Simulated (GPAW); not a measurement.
Runs of GPAW 26.7.0 on Ag. Symmetry: Fm-3m, No. 225, cubic system. Conventional cell: a = 4.085 Å, b = 4.085 Å, c = 4.085 Å, α = 90.00°, β = 90.00°, γ = 90.00°. Ag (site symmetry m-3m) is surrounded by 12 Ag at 2.89 Å. 

| level | gap on the mesh (eV) | pressure (GPa) | relaxed volume (Å³/atom) |
| --- | --- | --- | --- |
| PBEsol+D4 | none | 0.0 | 16.21 |
| PBEsol+D3(BJ)+ATM | none | 0.0 | 16.07 |
| PBEsol | none | 0.1 | 16.60 |
| PBEsol+D3(BJ) | none | 0.0 | (b) |
| PBEsol+D3 | none | 0.0 | (a) |

Alike in all rows: task relaxation of cell and atoms; potentials or basis PAW data sets generated in the run's folder for this functional, pw; no spin polarisation; cell relaxed; k mesh 11 × 11 × 11; cutoff (eV) 600; smearing fermi-dirac 0.05 eV.

Q: Fill in the values left out.

A: (a) 16.03; (b) 15.91.

Caveats: the real-space grid changes only in steps as the cell moves; pairwise dispersion overbinds metals, which lowers pressure and volume (some runs).

A k mesh can miss the band edges, and the runs leave out spin-orbit coupling on Ag.

A gap of «none» marks a metal or a gap under the smearing width.

Run times: 5 timed runs behind this took 36 to 47 s of wall time each (median 38 s), on one thread of Arm Neoverse V2. Among them: PBEsol cell relaxation, 36 s; PBEsol+D3(BJ) cell relaxation, 37 s; PBEsol+D3 cell relaxation, 38 s; PBEsol+D4 cell relaxation, 47 s. Each time covers all that its run computed. The hosts were shared with other jobs, which can slow a run.
